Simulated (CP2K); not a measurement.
SiO2 in CP2K: the effect of functional

Crystal: SiO2.

```xyz
12
Lattice="6.9333 0.0000 0.0000 -5.1616 4.6291 0.0000 -2.3663 -1.7479 6.2782" Properties=species:S:1:pos:R:3 pbc="T T T"
Si   -3.7402    4.0850    0.2610
Si    3.1455   -1.2039    6.0172
Si   -3.8756    1.4833    4.6787
Si    3.2810    1.3978    1.5995
O     1.6046    4.1925    0.0000
O     3.0022    1.0040    3.1391
O    -5.3749    1.8365    5.1825
O     4.6330    0.6598    1.0957
O    -3.4787    3.0044    1.4445
O    -2.9323    2.7952    4.8337
O    -3.2755    0.2730    5.5797
O     2.0261    0.8975    0.6985
```

Alike in all runs:

| Property | Result |
| --- | --- |
| Program | CP2K 2026.2 |
| Task | single point |
| Potentials or basis | POTENTIAL_UZH Si GTH-PBE-q4, O GTH-PBE-q6; DZVP-MOLOPT-PBE-GTH basis |
| Density cutoff | 11565 eV |
| k mesh | 5 × 5 × 5 |
| Occupations | fermi-dirac, width 0.05 eV |
| Spin | no spin polarisation |

```tsv
functional	gap on the mesh (eV)	pressure (GPa)
PBE	6.51	3.0
LDA	6.35	2.2
PBEsol	6.46	2.6
vdW-DF-cx	6.46	2.2
OLYP	6.72	1.7
BEEF-vdW	?	?
TASK	8.31	2.3
```

What does the run with functional BEEF-vdW give?

gap on the mesh 6.52 eV; pressure 1.0 GPa.

Caveats: an odd mesh through Γ misses points on the zone boundary, where band edges often lie; the basis of atomic orbitals isn't converged, which shifts pressures, moduli and gaps; the potentials were made for another functional, which shifts forces and pressure (some runs).

Wall times with 12 atoms in the input: LDA single point, 63 s; PBEsol single point, 74 s; PBE single point, 78 s; vdW-DF-cx single point, 90 s; BEEF-vdW single point, 99 s; OLYP single point, 2 min; TASK single point, 2.4 min. They ran on 2 MPI ranks of Arm Neoverse V1. Launch command: `OMP_NUM_THREADS=1 mpirun -n 2 cp2k.psmp -i sio2_scf.inp -o sio2_scf.out`. The times give a sense of scale, and aren't a controlled comparison. The hosts were shared, so the times are rough.
